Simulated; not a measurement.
**Ca3P2O8: checking a database structure before trusting its electric field gradients**

The cell is an entry of the Crystallography Open Database (COD), taken as it stands.

Space group R-3m:H (No. 166); a = 5.2487, c = 18.6735 Å, γ = 120.00°.

```
site  Wyckoff  site symmetry       x       y       z
 Ca1       3a            -3m  0.0000  0.0000  0.0000
 Ca2       6c             3m  0.0000  0.0000  0.2036
   P       6c             3m  0.0000  0.0000  0.4052
  O6       6c             3m  0.0000  0.0000  0.3235
  O8      18h             .m  0.8409  0.1591  0.4327
```

One atom of each set is listed; the run and its k-mesh use a cell of 13 atoms with edges of 6.92, 6.92, 6.92 Å.

Level of theory: DFT, PBE, plane waves and PAW, scalar-relativistic, 420 eV cutoff, Γ-centred 5×5×5 k-points, Fermi–Dirac smearing 0.02 eV.

(1) Do the atoms and the cell lie near the calculated equilibrium?

## Answers

(1) Not quite. The largest force is 1.1 eV/Å, on atom 8 (O: 1 P at 1.53 Å; also 4 Ca at 2.44–2.69 Å), and the pressure is 6.4 GPa. Relaxing the atoms is still advisable, since electric field gradients respond to shifts of a few hundredths of an ångström.

Time and hardware: the run behind this (13 atoms in its input) needed 7.3 s on one thread of Intel Xeon Platinum 8488C (Sapphire Rapids). Launch command: `dft run input.yaml --threads 1 --pin off --max-ram 2560MiB --backend cpu --events-out ev --progress --plain --runs-dir out`. The host was shared, so the time is rough. The program was a development build.
